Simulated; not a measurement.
Crystal: FeO2.

```
Fe O
1.0
     1.49585    0.86363    4.92114
    -1.49585    0.86363    4.92114
     0.00000   -1.72726    4.92114
Fe O
1 2
Direct
  0.50000 0.50000 0.50000
  0.23208 0.23208 0.23208
  0.76792 0.76792 0.76792
```

The cell comes from a database or a generator and needn't be the stable form of this composition.

Base run:

| Item | Value |
| --- | --- |
| Program | unnamed code |
| Functional | PBEsol |
| Potentials or basis | built-in PAW |
| Cutoff | 420 eV (not typed: the program's choice for these potentials) |
| k mesh | 9 × 9 × 9 |
| Occupations | fermi-dirac, width 0.05 eV |
| Spin | collinear spin, ferromagnetic start |
| Starting moments | [1.5, 0.0, 0.0] μB |
| Fixed moment | 1.5 μB |

Its results: pressure -26.2 GPa; site moments Fe +1.34; O +0.01 μB; largest force 1.841 eV/Å.

Problem. After a change of settings the same cell gave: pressure 10.1 GPa; site moments Fe +3.76; O +0.84 μB; largest force 0.437 eV/Å. Which change was it?
A. fixed moment from 1.5 μB to 0.8 μB; moments at the start from [1.5, 0.0, 0.0] to [0.8, 0.0, 0.0]
B. fixed moment from 1.5 μB to 6 μB; moments at the start from [1.5, 0.0, 0.0] to [6.0, 0.0, 0.0]
C. fixed moment from 1.5 μB to 3 μB; moments at the start from [1.5, 0.0, 0.0] to [3.0, 0.0, 0.0]
D. fixed moment from 1.5 μB to 3.8 μB; moments at the start from [1.5, 0.0, 0.0] to [3.8, 0.0, 0.0]

Solution. B.

Caveats: the total moment is fixed, so each spin has its own Fermi level; a cell with one magnetic atom can't hold antiferromagnetic order, which such compounds often take; the PAW data sets come from PBE, with cores solved anew for the run's functional, which leaves a small shift of forces and pressure; the thresholds are loose for stress; forces of over 1 eV/Å show positions far from the minimum, so gaps and moduli don't describe the material at rest (some runs).

Timing: 7 timed runs behind this (PBEsol single point; inputs of 3 atoms) took 11 to 17 s of wall time each (median 13 s), on 2 threads of Intel Xeon at 2.5 GHz (Skylake/Cascade Lake). Launch command: `dft run input.yaml --threads 2 --pin off --max-ram 5632MiB --backend cpu --events-out ev --progress --plain --runs-dir out`. The hosts were shared, so the times are rough. The program was a development build.
